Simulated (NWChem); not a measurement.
# C2H4O2 (acetic acid) at 6 levels

We compute a comparison of 6 runs (HF/def2-SVP, HF/pcseg-1, M06-2X/6-311G**, PBE0/def2-SVP, M06-2X/def2-TZVP, MP2/def2-SVP) of C2H4O2 (acetic acid). 

The results are computed with NWChem 7.3.0.

**Experimental background.**

Acetic acid, CH₃COOH: gas-phase and matrix-isolation measurements

Gas-phase ¹H NMR gives both a property of the single molecule and the energetics of its pairing. In the monomer the OH proton resonates 3.76 ppm from the CH₃ protons, a difference obtained by extrapolating vapour data at 423 K to zero pressure [1]. A global fit to shifts measured between 25 and 100 °C gives, per mole of cyclic dimer formed, an enthalpy of −15.4 ± 0.5 kcal/mol and an entropy of −36.6 ± 1.5 cal/(mol K) at 1 atm; the fit is worse at lower temperature [1].

Earlier infrared, vapour-density and thermal-conductivity work, quoted in the same paper, puts the dimerisation enthalpy at about −15 kcal/mol [1], in agreement with the NMR result.

Infrared spectroscopy of acetic acid in solid xenon at 10 K shows a narrow band at 3535 cm⁻¹, assigned to the O–H stretch of isolated molecules, with DFT simulations aiding the band identification [2]. Anharmonicity places this fundamental below the harmonic frequency by roughly 200 cm⁻¹.

The vacuum-ultraviolet absorption spectrum of the gas has a band maximum near 148.5 nm, a value quoted from earlier work [2]. This is not an adiabatic excitation energy.

Gas-phase ion energetics, also quoted from earlier work, give a first ionisation energy of 10.62 ± 0.02 eV and a proton affinity of 783 ± 1 kJ/mol, the latter for protonation at the carbonyl oxygen [3].

Sources

[1] "Dimerization of Acetic Acid in the Gas Phase—NMR Experiments and Quantum-Chemical Calculations" (2020, doi:10.3390/molecules25092150)
[2] "UV-photoprocessing of acetic acid (CH3COOH)-bearing interstellar ice analogs" (2023, arXiv:2312.01845)
[3] "Proton affinities and ion enthalpies" (2017, doi:10.1177/1469066717728451)

This is context; the session makes no direct comparison.

## Step 1: The system as given

C2H4O2 has 8 atoms, charge 0, and is taken as a singlet. SMILES: `CC(=O)O`. The coordinates come from a PBE0-D4/def2-TZVP relaxation. This is one conformer, not always the lowest.

Bond lengths: C1–C2 1.495 Å, C2–O3 1.200 Å, C2–O4 1.346 Å, C1–H5 1.092 Å, C1–H6 1.092 Å, C1–H7 1.087 Å, O4–H8 0.968 Å. Angles: C1–C2–O3 126.0°, C1–C2–O4 111.6°, O3–C2–O4 122.4°, C2–C1–H5 109.8°, C2–C1–H6 109.8°, C2–C1–H7 109.6°, C2–O4–H8 106.4°, H5–C1–H6 107.3°, H5–C1–H7 110.2°, H6–C1–H7 110.2°.

## Step 2: Energy and gradient at HF/def2-SVP (run 1)

Contents of job.nw:

```
start job
title "C2H4O2"
memory stack 880 mb heap 220 mb global 1100 mb
charge 0

geometry units angstrom noautosym nocenter noautoz
C     -0.014500     0.930100    -0.238800
C      0.292500    -0.474400     0.172400
O      1.373300    -0.900900     0.472400
O     -0.812400    -1.243900     0.171800
H     -0.453400     0.934500    -1.238300
H     -0.751800     1.361000     0.441100
H      0.897000     1.521400    -0.227000
H     -0.530700    -2.127900     0.446200
end

basis spherical bse
* library def2-SVP
end

scf
thresh 1e-08
maxiter 80
end

task scf gradient
```

Started as:

```sh
$ nwchem job.nw > job.out
```

Output:

```text
[...]
  functions       =    76
[...]
  wavefunction    = RHF
[...]
         Total SCF energy =   -227.640168711248
      One-electron energy =   -552.418808234522
      Two-electron energy =    203.083374086291
 Nuclear repulsion energy =    121.695265436982
        Time for solution =      5.5s
[...]
                         RHF ENERGY GRADIENTS
    atom               coordinates                        gradient
                 x          y          z           x          y          z
   1 C      -0.027401   1.757634  -0.451267   -0.000833  -0.003498   0.000760
   2 C       0.552745  -0.896486   0.325789   -0.014252   0.019825  -0.007550
   3 O       2.595161  -1.702454   0.892707    0.034997  -0.011832   0.009208
   4 O      -1.535213  -2.350630   0.324655   -0.027134   0.009354  -0.007190
   5 H      -0.856802   1.765949  -2.340048   -0.000779   0.000759  -0.001003
   6 H      -1.420696   2.571917   0.833558   -0.000975   0.001059   0.000204
   7 H       1.695084   2.875029  -0.428968    0.000613   0.000081   0.000090
   8 H      -1.002878  -4.021148   0.843196    0.008363  -0.015750   0.005481
[...]
```

Run time: 7.2 s. Hardware: 1 thread of AMD EPYC 9R14 (Zen 4), shared host; peak memory 0.1 GiB.

## Step 3: Energy and forces at HF/pcseg-1 (run 2)

Contents of job.nw:

```
start job
memory stack 880 mb heap 220 mb global 1100 mb
charge 0

geometry units angstroms noautosym nocenter noautoz
  C    -0.014500    0.930100   -0.238800
  C     0.292500   -0.474400    0.172400
  O     1.373300   -0.900900    0.472400
  O    -0.812400   -1.243900    0.171800
  H    -0.453400    0.934500   -1.238300
  H    -0.751800    1.361000    0.441100
  H     0.897000    1.521400   -0.227000
  H    -0.530700   -2.127900    0.446200
end

basis spherical bse
  C library pcseg-1
  O library pcseg-1
  H library pcseg-1
end

scf
  singlet
  rhf
  thresh 1e-08
  maxiter 80
end

task scf gradient
```

Started as:

```sh
$ nwchem job.nw > job.out
```

Output:

```text
[...]
  functions       =    76
[...]
  wavefunction    = RHF
[...]
         Total SCF energy =   -227.753720495569
      One-electron energy =   -552.447123314788
      Two-electron energy =    202.998137382237
 Nuclear repulsion energy =    121.695265436982
        Time for solution =      5.9s
[...]
                         RHF ENERGY GRADIENTS
    atom               coordinates                        gradient
                 x          y          z           x          y          z
   1 C      -0.027401   1.757634  -0.451267    0.000071  -0.004444   0.001160
   2 C       0.552745  -0.896486   0.325789   -0.012201   0.013500  -0.005579
   3 O       2.595161  -1.702454   0.892707    0.030784  -0.010212   0.008049
   4 O      -1.535213  -2.350630   0.324655   -0.023815   0.008762  -0.006451
   5 H      -0.856802   1.765949  -2.340048   -0.002531   0.000898  -0.004453
   6 H      -1.420696   2.571917   0.833558   -0.003732   0.002636   0.002417
   7 H       1.695084   2.875029  -0.428968    0.003771   0.002351   0.000075
   8 H      -1.002878  -4.021148   0.843196    0.007653  -0.013491   0.004781
[...]
```

It took 7.5 s on 1 thread of AMD EPYC 9R14 (Zen 4), shared host; peak memory 0.1 GiB.

Runs 3 to 5 aren't shown in full; the table further down has their settings and results.

## Step 4: Energy and forces at MP2/def2-SVP (run 6)

Contents of c2h4o2.nw:

```
start c2h4o2
memory total 2200 mb
geometry noautosym nocenter noautoz
  C    -0.014500    0.930100   -0.238800
  C     0.292500   -0.474400    0.172400
  O     1.373300   -0.900900    0.472400
  O    -0.812400   -1.243900    0.171800
  H    -0.453400    0.934500   -1.238300
  H    -0.751800    1.361000    0.441100
  H     0.897000    1.521400   -0.227000
  H    -0.530700   -2.127900    0.446200
end
basis spherical bse
  * library def2-SVP
end
scf
  thresh 1e-08
  maxiter 80
  print low
end
mp2
  freeze core 4
  tight
end
task mp2 gradient
```

Started as:

```sh
$ nwchem c2h4o2.nw > c2h4o2.out
```

Output:

```text
[...]
  functions       =    76
[...]
  wavefunction    = RHF
[...]
         Total SCF energy =   -227.640168711248
      One-electron energy =   -552.418808234522
      Two-electron energy =    203.083374086291
 Nuclear repulsion energy =    121.695265436982
        Time for solution =      5.5s
[...]
          Total MP2 energy          -228.276626910336
[...]
                         mp2 ENERGY GRADIENTS
    atom               coordinates                        gradient
                 x          y          z           x          y          z
   1 C      -0.027401   1.757634  -0.451267    0.001929  -0.000338   0.000449
   2 C       0.552745  -0.896486   0.325789    0.007602  -0.001472   0.001731
   3 O       2.595161  -1.702454   0.892707   -0.015962   0.005025  -0.004110
   4 O      -1.535213  -2.350630   0.324655    0.008469  -0.001203   0.001806
   5 H      -0.856802   1.765949  -2.340048    0.001580   0.000087   0.004054
   6 H      -1.420696   2.571917   0.833558    0.002834  -0.001683  -0.002891
   7 H       1.695084   2.875029  -0.428968   -0.004436  -0.002796  -0.000076
   8 H      -1.002878  -4.021148   0.843196   -0.002015   0.002380  -0.000963
[...]
```

It took 14 s on 1 thread of AMD EPYC 9R14 (Zen 4), shared host; peak memory 0.21 GiB.

## Step 5: All runs side by side

```
run             level  iteration cap  module  energy (Eh)  dipole moment (D)  HOMO energy (eV)  LUMO energy (eV)  wall time
  1       HF/def2-SVP             80     scf  -227.640169               1.86            -12.39              4.78      7.2 s
  2        HF/pcseg-1             80     scf  -227.753720               1.97            -12.51              4.18      7.5 s
  3   M06-2X/6-311G**            100     dft  -229.058036                  –                 –                 –       19 s
  4     PBE0/def2-SVP            100     dft  -228.665771               1.64             -7.93              0.50       20 s
  5  M06-2X/def2-TZVP            100     dft  -229.088722               1.74             -9.87              1.32       57 s
  6      MP2/def2-SVP             80     mp2  -228.276627               1.44                 –                 –       14 s
```

## Step 6: Results

```
                                                      quantity          value
                                           run 6: total energy  -228.27663 Eh
run 6: dipole moment (of the density that the program reports)         1.44 D
            run 6: correlation energy (4 core orbitals frozen)     -636.5 mEh
                               run 6: largest force on an atom     0.886 eV/Å
```

What this shows: Over runs 1, 2, 4, 5, 6 the dipole moment (its size) runs from 1.44 D (MP2/def2-SVP) to 1.97 D (HF/pcseg-1). The two ends differ in method and basis. Over runs 1, 2, 4, 5 the HOMO–LUMO gap runs from 8.43 eV (PBE0/def2-SVP) to 17.17 eV (HF/def2-SVP). Exact exchange widens orbital gaps. Totals of different functionals can't be ranked against each other. All runs together took 2.1 min, the longest 57 s.
